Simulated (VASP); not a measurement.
# Ti2O (P-3m1) in VASP: further runs

Aim: see how the results for Ti2O move with the level of theory and the settings. Levels: LDA+U, SCAN+D3(BJ), PBEsol, r2SCAN. Tasks: single point, relaxation of cell and atoms.

All numbers are computed with VASP 6.6.1; they aren't measurements. Logs are shortened: lines on timing, memory, paths and dates and some standing lists are left out, and cuts for length are marked.

### Step 1. Starting point

Symmetry: P-3m1, No. 164, trigonal system. Conventional cell: a = 2.919 Å, b = 2.919 Å, c = 4.713 Å, α = 90.00°, β = 90.00°, γ = 120.00°. Around Ti (site symmetry 3m) lie 3 O at 2.14 Å. O (site symmetry -3m) has 6 Ti at 2.14 Å as nearest neighbours.

### Step 2. Single point, LDA+U

INCAR reads:

```
SYSTEM = Ti2O
ALGO = Normal
EDIFF = 1E-7
ENCUT = 520
GGA = CA
ISIF = 2
ISMEAR = -1
LASPH = .True.
LCHARG = .True.
LDAU = .True.
LDAUJ = 0 0
LDAUL = 2 -1
LDAUPRINT = 1
LDAUTYPE = 2
LDAUU = 8 0
LELF = .True.
LMAXMIX = 4
LREAL = .False.
LVHAR = .True.
LWAVE = .False.
NELM = 60
PREC = Accurate
SIGMA = 0.05
```

KPOINTS reads:

```
k-points
0
Gamma
  10 10 6
  0 0 0
```

POSCAR reads:

```
Ti2O
1.0
    2.9194000000      0.0000000000      0.0000000000
   -1.4597000000      2.5282745638      0.0000000000
    0.0000000000      0.0000000000      4.7130000000
Ti O
2 1
Direct
    0.3333333333      0.6666666667      0.7212600000
    0.6666666667      0.3333333333      0.2787400000
    0.0000000000      0.0000000000      0.0000000000
```

Potentials or basis: VASP PAW LDA potentials, release 64 (Ti_sv, O).

On the command line:

```sh
cat potpaw_LDA.64/Ti_sv/POTCAR potpaw_LDA.64/O/POTCAR > POTCAR
mpirun -np 1 vasp_std > vasp.out
```

OUTCAR:

```text
SYSTEM = Ti2O
   EDIFF = 1E-7
   ENCUT = 520
   GGA = CA
   ISIF = 2
   ISMEAR = -1
   LASPH = .True.
   LREAL = .False.
   NELM = 60
   PREC = Accurate

 ion  position               nearest neighbor table
   1  0.333  0.667  0.721-   3 2.14   3 2.14   3 2.14   2 2.68   2 2.68   2 2.68
   2  0.667  0.333  0.279-   3 2.14   3 2.14   3 2.14   1 2.68   1 2.68   1 2.68
   3  0.000  0.000  0.000-   1 2.14   2 2.14   1 2.14   2 2.14   2 2.14   1 2.14

  LATTYP: Found a hexagonal cell.
 ALAT       =     2.9194000000
 C/A-ratio  =     1.6143728163

  Lattice vectors:

 A1 = (   2.9194000000,   0.0000000000,   0.0000000000)
 A2 = (  -1.4597000000,   2.5282745638,   0.0000000000)
 A3 = (   0.0000000000,   0.0000000000,   4.7130000000)

Analysis of symmetry for initial positions (statically):
=====================================================================
 Subroutine PRICEL returns:
 Original cell was already a primitive cell.

 Routine SETGRP: Setting up the symmetry group for a
 hexagonal supercell.

 Subroutine GETGRP returns: Found 12 space group operations
 (whereof 12 operations were pure point group operations)
 out of a pool of 24 trial point group operations.

The static configuration has the point symmetry D_3d.

Analysis of symmetry for dynamics (positions and initial velocities):
=====================================================================
 Subroutine PRICEL returns:
 Original cell was already a primitive cell.

 Routine SETGRP: Setting up the symmetry group for a
 hexagonal supercell.

 Subroutine GETGRP returns: Found 12 space group operations
 (whereof 12 operations were pure point group operations)
 out of a pool of 24 trial point group operations.

The dynamic configuration has the point symmetry D_3d.

 Subroutine INISYM returns: Found 12 space group operations
 (whereof 12 operations are pure point group operations),
 and found     1 'primitive' translations

----------------------------------------------------------------------------------------

                                     Primitive cell

  volume of cell :      34.7869

  direct lattice vectors                    reciprocal lattice vectors
     2.919400000  0.000000000  0.000000000     0.342536138  0.197763331  0.000000000
    -1.459700000  2.528274564  0.000000000     0.000000000  0.395526662  0.000000000
     0.000000000  0.000000000  4.713000000     0.000000000  0.000000000  0.212179079

  length of vectors
     2.919400000  2.919400000  4.713000000     0.395526662  0.395526662  0.212179079

  position of ions in fractional coordinates (direct lattice)
     0.333333333  0.666666667  0.721260000
     0.666666667  0.333333333  0.278740000
     0.000000000  0.000000000  0.000000000

  ion indices of the primitive-cell ions
   primitive index   ion index
                 1           1
                 2           2
                 3           3

----------------------------------------------------------------------------------------

 KPOINTS: k-points

Automatic generation of k-mesh.
 Grid dimensions read from file:
 generate k-points for:   10   10    6

 Generating k-lattice:

  Cartesian coordinates                     Fractional coordinates (reciprocal lattice)
     0.034253614  0.019776333  0.000000000     0.100000000  0.000000000  0.000000000
     0.000000000  0.039552666  0.000000000     0.000000000  0.100000000  0.000000000
     0.000000000  0.000000000  0.035363180     0.000000000  0.000000000  0.166666667

  Length of vectors
     0.039552666  0.039552666  0.035363180

  Shift w.r.t. Gamma in fractional coordinates (k-lattice)
     0.000000000  0.000000000  0.000000000

 Subroutine IBZKPT returns following result:
 ===========================================

 Found     72 irreducible k-points:

 Following reciprocal coordinates:
            Coordinates               Weight
  0.000000  0.000000  0.000000      1.000000
  0.100000  0.000000  0.000000      6.000000
  0.200000  0.000000  0.000000      6.000000
  0.300000  0.000000  0.000000      6.000000
  0.400000 -0.000000  0.000000      6.000000
  0.500000 -0.000000  0.000000      3.000000
[... 16 lines left out ...]
  0.000000  0.400000  0.166667      6.000000
  0.500000 -0.000000  0.166667      6.000000
 [... further k-points ...]
   k-points           NKPTS =     72   k-points in BZ     NKDIM =     72   number of bands    NBANDS=     19
   number of dos      NEDOS =    301   number of ions     NIONS =      3
   total plane-waves  NPLWV =  20736
   dimension x,y,z NGX =    24 NGY =   24 NGZ =   36
   dimension x,y,z NGXF=    48 NGYF=   48 NGZF=   72
   ions per type =               2   1
   NGX,Y,Z   is equivalent  to a cutoff of  13.67, 13.67, 12.70 a.u.
   NGXF,Y,Z  is equivalent  to a cutoff of  27.33, 27.33, 25.40 a.u.
 SYSTEM =  Ti2O
   PREC   = accura    normal or accurate (medium, high low for compatibility)
   ISTART =      0    job   : 0-new  1-cont  2-samecut
   ICHARG =      2    charge: 1-file 2-atom 10-const
   ISPIN  =      1    spin polarized calculation?
   LNONCOLLINEAR =      F non collinear calculations
   LSORBIT =      F    spin-orbit coupling
   LASPH  =      T    aspherical Exc in radial PAW
   ENCUT  =  520.0 eV  38.22 Ry    6.18 a.u.   5.43  5.43  8.76*2*pi/ulx,y,z
   NELM   =     60;   NELMIN=  2; NELMDL= -5     # of ELM steps
   EDIFF  = 0.1E-06   stopping-criterion for ELM
   LREAL  =      F    real-space projection
   EDIFFG = 0.1E-05   stopping-criterion for IOM
   NSW    =      0    number of steps for IOM
   IBRION =     -1    ionic relax: 0-MD 1-quasi-New 2-CG
[... 8 lines left out ...]
   EMIN   =  10.00;   EMAX   =-10.00  energy-range for DOS
   EFERMI =   0.00;   METHOD = LEGACY
   ISMEAR =    -1;   SIGMA  =   0.05  broadening in eV -4-tet -1-fermi 0-gaus
   EFERMI_NEDOS =   21; number of points for ismear=-14 and -15
   IALGO  =     38    algorithm
[... 5 lines left out ...]
  Thomas-Fermi vector in A             =   2.661801
   LORBIT       =      0    0 simple, 1 ext, 2 COOP (PROOUT), +10 PAW based schemes
 LDA+U is selected, type is set to LDAUTYPE =  2
   angular momentum for each species LDAUL =     2   -1
   U (eV)           for each species LDAUU =   8.0  0.0
   J (eV)           for each species LDAUJ =   0.0  0.0
   GGA     = CA    functional components
   LHFCALC =     F    Hartree Fock is set to
   AEXX    =    0.0000 exact exchange contribution
   IVDW    =     0    specifies the selected vdW correction
   LEPSILON=     F    determine dielectric tensor
   LRPA    =     F    only Hartree local field effects (RPA)
 non-spin polarized calculation
  energy-cutoff  :      520.00
  volume of cell :       34.79
 maximum number of plane-waves:       966
 NGX is ok and might be reduce to    24
   NGX = 11   NGY = 11   NGZ = 17

atom =   1  type =  1  l = 2

 onsite density matrix

spin component  1

  0.1813 -0.0000  0.0000  0.0117 -0.0000
 -0.0000  0.1400 -0.0000  0.0000  0.0117
  0.0000 -0.0000  0.2263  0.0000 -0.0000
  0.0117  0.0000  0.0000  0.1400 -0.0000
 -0.0000  0.0117 -0.0000 -0.0000  0.1813

spin component  2

  0.1813 -0.0000  0.0000  0.0117 -0.0000
 -0.0000  0.1400 -0.0000  0.0000  0.0117
  0.0000 -0.0000  0.2263  0.0000 -0.0000
  0.0117  0.0000  0.0000  0.1400 -0.0000
 -0.0000  0.0117 -0.0000 -0.0000  0.1813

 occupancies and eigenvectors

  o =  0.1369  v =  0.0000  0.9670 -0.0000 -0.0000 -0.2548  0.0000  0.0000  0.0000  0.0000  0.0000      0.0000  0.0000  0.0000  0.0000  0.0000  0.0000  0.0000  0.0000  0.0000  0.0000
  o =  0.1369  v =  0.0000  0.0000  0.0000  0.0000  0.0000  0.0000  0.9670 -0.0000 -0.0000 -0.2548      0.0000  0.0000  0.0000  0.0000  0.0000  0.0000  0.0000  0.0000  0.0000  0.0000
  o =  0.1369  v =  0.2548 -0.0000  0.0000 -0.9670  0.0000  0.0000  0.0000  0.0000  0.0000  0.0000      0.0000  0.0000  0.0000  0.0000  0.0000  0.0000  0.0000  0.0000  0.0000  0.0000
  o =  0.1369  v =  0.0000  0.0000  0.0000  0.0000  0.0000  0.2548 -0.0000  0.0000 -0.9670  0.0000      0.0000  0.0000  0.0000  0.0000  0.0000  0.0000  0.0000  0.0000  0.0000  0.0000
  o =  0.1844  v =  0.0000  0.0000  0.0000  0.0000  0.0000 -0.0000 -0.2548 -0.0000 -0.0000 -0.9670      0.0000  0.0000  0.0000  0.0000  0.0000  0.0000  0.0000  0.0000  0.0000  0.0000
  o =  0.1844  v = -0.0000 -0.2548 -0.0000 -0.0000 -0.9670  0.0000  0.0000  0.0000  0.0000  0.0000      0.0000  0.0000  0.0000  0.0000  0.0000  0.0000  0.0000  0.0000  0.0000  0.0000
  o =  0.1844  v =  0.9670 -0.0000  0.0000  0.2548 -0.0000  0.0000  0.0000  0.0000  0.0000  0.0000      0.0000  0.0000  0.0000  0.0000  0.0000  0.0000  0.0000  0.0000  0.0000  0.0000
  o =  0.1844  v =  0.0000  0.0000  0.0000  0.0000  0.0000  0.9670 -0.0000  0.0000  0.2548 -0.0000      0.0000  0.0000  0.0000  0.0000  0.0000  0.0000  0.0000  0.0000  0.0000  0.0000
  o =  0.2263  v =  0.0000  0.0000  0.0000  0.0000  0.0000  0.0000  0.0000 -1.0000  0.0000  0.0000      0.0000  0.0000  0.0000  0.0000  0.0000  0.0000  0.0000  0.0000  0.0000  0.0000
  o =  0.2263  v =  0.0000  0.0000 -1.0000  0.0000  0.0000  0.0000  0.0000  0.0000  0.0000  0.0000      0.0000  0.0000  0.0000  0.0000  0.0000  0.0000  0.0000  0.0000  0.0000  0.0000

atom =   2  type =  1  l = 2

 onsite density matrix

spin component  1

  0.1813 -0.0000 -0.0000  0.0117 -0.0000
 -0.0000  0.1400 -0.0000  0.0000  0.0117
 -0.0000 -0.0000  0.2263  0.0000 -0.0000
  0.0117  0.0000  0.0000  0.1400  0.0000
 -0.0000  0.0117 -0.0000  0.0000  0.1813

spin component  2

  0.1813 -0.0000 -0.0000  0.0117 -0.0000
 -0.0000  0.1400 -0.0000  0.0000  0.0117
 -0.0000 -0.0000  0.2263  0.0000 -0.0000
  0.0117  0.0000  0.0000  0.1400  0.0000
 -0.0000  0.0117 -0.0000  0.0000  0.1813

 occupancies and eigenvectors

  o =  0.1369  v =  0.0000  0.9670 -0.0000  0.0000 -0.2548  0.0000  0.0000  0.0000  0.0000  0.0000      0.0000  0.0000  0.0000  0.0000  0.0000  0.0000  0.0000  0.0000  0.0000  0.0000
  o =  0.1369  v =  0.0000  0.0000  0.0000  0.0000  0.0000  0.0000  0.9670 -0.0000  0.0000 -0.2548      0.0000  0.0000  0.0000  0.0000  0.0000  0.0000  0.0000  0.0000  0.0000  0.0000
  o =  0.1369  v =  0.0000  0.0000  0.0000  0.0000  0.0000  0.2548  0.0000  0.0000 -0.9670  0.0000      0.0000  0.0000  0.0000  0.0000  0.0000  0.0000  0.0000  0.0000  0.0000  0.0000
  o =  0.1369  v =  0.2548  0.0000  0.0000 -0.9670  0.0000  0.0000  0.0000  0.0000  0.0000  0.0000      0.0000  0.0000  0.0000  0.0000  0.0000  0.0000  0.0000  0.0000  0.0000  0.0000
  o =  0.1844  v =  0.0000  0.0000  0.0000  0.0000  0.0000  0.0000 -0.2548 -0.0000 -0.0000 -0.9670      0.0000  0.0000  0.0000  0.0000  0.0000  0.0000  0.0000  0.0000  0.0000  0.0000
  o =  0.1844  v =  0.0000 -0.2548 -0.0000 -0.0000 -0.9670  0.0000  0.0000  0.0000  0.0000  0.0000      0.0000  0.0000  0.0000  0.0000  0.0000  0.0000  0.0000  0.0000  0.0000  0.0000
  o =  0.1844  v = -0.9670  0.0000  0.0000 -0.2548  0.0000  0.0000  0.0000  0.0000  0.0000  0.0000      0.0000  0.0000  0.0000  0.0000  0.0000  0.0000  0.0000  0.0000  0.0000  0.0000
  o =  0.1844  v =  0.0000  0.0000  0.0000  0.0000  0.0000 -0.9670  0.0000  0.0000 -0.2548  0.0000      0.0000  0.0000  0.0000  0.0000  0.0000  0.0000  0.0000  0.0000  0.0000  0.0000
  o =  0.2263  v =  0.0000 -0.0000  1.0000  0.0000 -0.0000  0.0000  0.0000  0.0000  0.0000  0.0000      0.0000  0.0000  0.0000  0.0000  0.0000  0.0000  0.0000  0.0000  0.0000  0.0000
  o =  0.2263  v =  0.0000  0.0000  0.0000  0.0000  0.0000  0.0000 -0.0000  1.0000  0.0000 -0.0000      0.0000  0.0000  0.0000  0.0000  0.0000  0.0000  0.0000  0.0000  0.0000  0.0000

 number of electron      29.9999989 magnetization

 Free energy of the ion-electron system (eV)
  ---------------------------------------------------
  ext. energy  EPLUGINS =         0.00000000
  ---------------------------------------------------
  free energy    TOTEN  =       -16.56111467 eV

  energy without entropy =      -16.55431646  energy(sigma->0) =      -16.55771556

 E-fermi :  11.5698     XC(G=0): -12.9494

 val. band max:       11.5167784251   @ k =   0.1000   0.0000   0.5000
 cond. band min:      11.5861885789   @ k =   0.1000   0.1000   0.1667
 fundamental gap:      0.0694101539
 Fermi energy:        11.5697540576

 k-point     1 :       0.0000    0.0000    0.0000
  band No.  band energies     occupation
      1     -47.2836      2.00000
      2     -47.1031      2.00000
      3     -24.2950      2.00000
      4     -23.5631      2.00000
      5     -23.5631      2.00000
      6     -23.4439      2.00000
[... 11 lines left out ...]
     18      12.7190      0.00000
     19      12.7190      0.00000
[... 485 lines left out ...]
 k-point    24 :       0.5000   -0.0000    0.1667
  band No.  band energies     occupation
      1     -47.1380      2.00000
      2     -47.0840      2.00000
      3     -24.1792      2.00000
      4     -24.0592      2.00000
      5     -23.7603      2.00000
      6     -23.7217      2.00000
[... 11 lines left out ...]
     18      14.5035      0.00000
     19      14.7387      0.00000

 [... further k-points ...]
[... 5 lines left out ...]
  --------------------------------------------------------------------------------------
  -------------------------------------------------------------------------------------
  Total        4.0092424      4.0092424      6.1540562      0.0000000      0.0000000      0.0000000
  in kB      184.6535308    184.6535308    283.4371408      0.0000000      0.0000000      0.0000000
  external PRESSURE =     217.5814008 kB  Pullay stress =       0.0000000 kB

 VOLUME and BASIS-vectors are now :
 -----------------------------------------------------------------------------
  energy-cutoff  :      520.00
  volume of cell :       34.79
      direct lattice vectors                 reciprocal lattice vectors
     2.919400000  0.000000000  0.000000000     0.342536138  0.197763331  0.000000000
    -1.459700000  2.528274564  0.000000000     0.000000000  0.395526662  0.000000000
     0.000000000  0.000000000  4.713000000     0.000000000  0.000000000  0.212179079

 POSITION                                       TOTAL-FORCE (eV/Angst)
 -----------------------------------------------------------------------------------
     -0.00000      1.68552      3.39930         0.000000      0.000000      1.370262
      1.45970      0.84276      1.31370        -0.000000      0.000000     -1.370262
      0.00000      0.00000      0.00000        -0.000000      0.000000      0.000000
 -----------------------------------------------------------------------------------
    total drift:                               -0.000000      0.000000      0.000000

  FREE ENERGIE OF THE ION-ELECTRON SYSTEM (eV)
  ---------------------------------------------------
  free  energy   TOTEN  =       -16.5611146693 eV

  energy  without entropy=      -16.5543164568  energy(sigma->0) =      -16.55771556
```

Wall time 65 s (1 thread of Intel Xeon Platinum 8375C at 2.90GHz (Ice Lake), shared host); peak memory 0.16 GiB.

What came out:

```yaml
Free_energy: -16.5611 eV
Pressure: 21.8 GPa
Largest_force: 1.370 eV/Å
Band_gap_on_the_k_mesh: none (metal or under the smearing width)
```

Forces in eV/Å, atoms in the order of the input:
```
Ti   0.000  0.000  1.370
Ti   0.000  0.000 -1.370
O    0.000  0.000  0.000
```

Stress tensor (GPa, compression positive):
```
18.47  0.00  0.00
 0.00 18.47  0.00
 0.00  0.00 28.34
```

Eigenvalues of the final occupation matrices:
```tsv
site	spin	trace	eigenvalues
site 1 d	1	0.87	0.14 0.14 0.18 0.18 0.23
site 1 d	2	0.87	0.14 0.14 0.18 0.18 0.23
site 2 d	1	0.87	0.14 0.14 0.18 0.18 0.23
site 2 d	2	0.87	0.14 0.14 0.18 0.18 0.23
```

Caveat: U without spin polarisation on a metal has little footing; forces of over 1 eV/Å show positions far from the minimum, so gaps and moduli don't describe the material at rest.

### Step 3. Relaxation of cell and atoms, SCAN+D3(BJ), target pressure 30 GPa, at which the enthalpy is minimised

INCAR reads:

```
SYSTEM = Ti2O
ALGO = Normal
EDIFF = 1E-6
EDIFFG = -0.005
ENCUT = 600
IBRION = 1
ISIF = 3
ISMEAR = 0
IVDW = 12
LASPH = .TRUE.
LCHARG = .FALSE.
LMIXTAU = .TRUE.
LREAL = .FALSE.
LWAVE = .FALSE.
METAGGA = SCAN
NELM = 100
NSW = 40
POTIM = 0.2
PREC = Accurate
PSTRESS = 300
SIGMA = 0.05
```

Ti2O.cif reads:

```cif
data_Ti2O
_cell_length_a 2.91940000
_cell_length_b 2.91940000
_cell_length_c 4.71300000
_cell_angle_alpha 90.00000000
_cell_angle_beta 90.00000000
_cell_angle_gamma 120.00000000
_space_group_name_H-M_alt 'P-3m1'
_space_group_name_Hall '-P 3 2"'
_space_group_IT_number 164
loop_
_space_group_symop_operation_xyz
'x,y,z'
'-x,-y,-z'
'-y,x-y,z'
'y,-x+y,-z'
'-x+y,-x,z'
'x-y,x,-z'
'y,x,-z'
'-y,-x,z'
'x-y,-y,-z'
'-x+y,y,z'
'-x,-x+y,-z'
'x,x-y,z'
loop_
_atom_site_label
_atom_site_type_symbol
_atom_site_symmetry_multiplicity
_atom_site_Wyckoff_symbol
_atom_site_fract_x
_atom_site_fract_y
_atom_site_fract_z
_atom_site_occupancy
Ti1 Ti 2 d 0.3333333333 0.6666666667 0.7212600000 1
O1 O 1 a 0.0000000000 0.0000000000 0.0000000000 1
```

KPOINTS reads:

```
k-points
0
G
  10 10 6
  0 0 0
```

POSCAR reads:

```
Ti O 
 1.0000000000000000
     2.9194000000000000    0.0000000000000000    0.0000000000000000
    -1.4596999999999993    2.5282745638082904    0.0000000000000000
     0.0000000000000000    0.0000000000000000    4.7130000000000001
 Ti  O  
   2   1
Cartesian
 -0.0000000001459696  1.6855163759564693  3.3992983800000003
  1.4597000001459706  0.8427581878518211  1.3137016200000000
  0.0000000000000000  0.0000000000000000  0.0000000000000000
```

Potentials or basis: VASP PAW PBE potentials, release 54 (Ti_sv, O).

On the command line:

```sh
ase convert -i cif -o vasp Ti2O.cif POSCAR
cat potpaw_PBE.54/Ti_sv/POTCAR potpaw_PBE.54/O/POTCAR > POTCAR
mpirun -np 1 vasp_std > vasp.out
```

It took 9.9 min on 1 thread of Intel Xeon Platinum 8559C (Emerald Rapids), shared host; peak memory 0.22 GiB.

The run converged. Its results:

```yaml
Free_energy: -44.4261 eV
Relaxed_volume: 10.66 Å³/atom
Relaxed_cell: a = 2.823 Å, b = 2.823 Å, c = 4.636 Å, α = 90.00°, β = 90.00°, γ = 120.00°
Space_group_after_relaxing_to_0.05_Å: P-3m1 (No. 164)
Energy_change_on_relaxing_the_enthalpy_is_what_falls: +86.6 meV/atom
Ionic_steps: 6
Pressure_after_relaxing: 30.0 GPa
Band_gap_on_the_k_mesh: none (metal or under the smearing width)
Dispersion_energy_per_atom: -0.162 eV
```

Forces in eV/Å, atoms in the order of the input:
```
Ti   0.000  0.000  0.003
Ti   0.000  0.000 -0.003
O    0.000  0.000  0.000
```

Step by step:
| step | energy change (eV) | largest force (eV/Å) | pressure (GPa) | volume (Å³) |
| --- | --- | --- | --- | --- |
| 1 | 0.0000 | 0.9403 | 7.21 | 34.79 |
| 2 | 0.3508 | 0.3786 | 34.12 | 31.57 |
| 3 | 0.2634 | 0.1811 | 29.94 | 31.98 |
| 4 | 0.2649 | 0.0017 | 30.28 | 31.96 |
| 5 | 0.2600 | 0.0067 | 30.01 | 31.99 |
| 6 | 0.2597 | 0.0029 | 30.01 | 31.99 |

Final structure:
```
Ti O
1.0
     2.82274    0.00000    0.00000
    -1.41137    2.44456    0.00000
     0.00000    0.00000    4.63612
Ti O
2 1
Cartesian
  0.0000 1.6297 3.3733
  1.4114 0.8149 1.2628
  0.0000 0.0000 0.0000
```

Levels at points of the mesh, in eV from the Fermi level:
| k point | band 13 | band 14 | band 15 | band 16 | band 17 | band 18 |
| --- | --- | --- | --- | --- | --- | --- |
| (0.00, 0.00, 0.00) | -3.94 | -0.45 | 0.24 | 0.63 | 0.63 | 1.27 |
| (0.50, 0.00, 0.00) | -3.21 | -1.61 | -0.57 | 1.30 | 2.18 | 3.54 |
| (0.00, 0.00, 0.50) | -2.24 | -1.94 | 0.22 | 0.22 | 1.44 | 2.33 |
| (0.50, 0.00, 0.50) | -1.92 | -1.58 | -0.68 | -0.57 | 1.15 | 3.51 |

Caveat: the cell is relaxed towards a set pressure, so the enthalpy falls and the energy may rise; the PAW data sets were made with another functional, which shifts forces and pressure a little; semilocal functionals often make such compounds metallic where correlation or magnetic order opens a gap, which also shifts bond lengths; pairwise dispersion overbinds metals, which lowers pressure and volume.

[end of part 1 of 2]
